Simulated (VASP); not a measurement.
Write the native input for VASP 6.6.1 that does the following.

```
Task                   : relaxation of cell and atoms
Functional             : rev-vdW-DF2
Potentials or basis    : VASP PAW PBE potentials, release 64 (Ta_pv, F)
Cutoff                 : 600 eV
k mesh                 : 5 × 5 × 5
Occupations            : fermi-dirac, width 0.05 eV
Spin                   : no spin polarisation
Further INCAR settings : ALGO = Normal; EDIFF = 1e-06; IBRION = 2; EDIFFG = -0.005; NSW = 60; ISIF = 3
```

The structure of TaF3 lies in POSCAR:

```
TaF3
1.0
    3.9012000000      0.0000000000      0.0000000000
    0.0000000000      3.9012000000      0.0000000000
    0.0000000000      0.0000000000      3.9012000000
Ta F
1 3
Direct
    0.0000000000      0.0000000000      0.0000000000
    0.0000000000      0.0000000000      0.5000000000
    0.0000000000      0.5000000000      0.0000000000
    0.5000000000      0.0000000000      0.0000000000
```

One way to write it, as run:

INCAR

```
SYSTEM = TaF3
PREC = Accurate
ENCUT = 600
EDIFF = 1E-6
ISMEAR = -1
SIGMA = 0.05
LREAL = .FALSE.
LASPH = .TRUE.
NELM = 60
ALGO = Normal
ISIF = 3
LWAVE = .FALSE.
LCHARG = .FALSE.
GGA = MK
LUSE_VDW = .TRUE.
AGGAC = 0.0
PARAM1 = 0.1234
PARAM2 = 0.711357
ZAB_VDW = -1.8867
IBRION = 2
NSW = 60
EDIFFG = -0.005
```

KPOINTS

```
regular mesh
0
G
  5 5 5
  0 0 0
```

Potentials or basis: VASP PAW PBE potentials, release 64 (Ta_pv, F).

The run is started by

```console
$ cat potpaw_PBE.64/Ta_pv/POTCAR potpaw_PBE.64/F/POTCAR > POTCAR
$ mpirun -np 1 vasp_std > vasp.out
```

It gave:

| Item | Value |
| --- | --- |
| Relaxed volume | 17.31 Å³/atom |
| Relaxed cell | a = 4.106 Å, b = 4.106 Å, c = 4.106 Å, α = 90.00°, β = 90.00°, γ = 90.00° |
| Space group after relaxing (to 0.05 Å) | Pm-3m (No. 221) |
| Energy gained by relaxing | 159.3 meV/atom |
| Ionic steps | 4 |
| Pressure after relaxing | 0.0 GPa |
| Band gap on the k mesh | none (metal or under the smearing width) |

Caveat: the volume moved by over 15 % at a fixed basis, so the end points are rough; the PAW data sets were made with another functional, which shifts forces and pressure a little.

Run time: 100 s on 1 thread of AMD EPYC 9R45 (Zen 5) (shared host), peak memory 0.36 GiB.
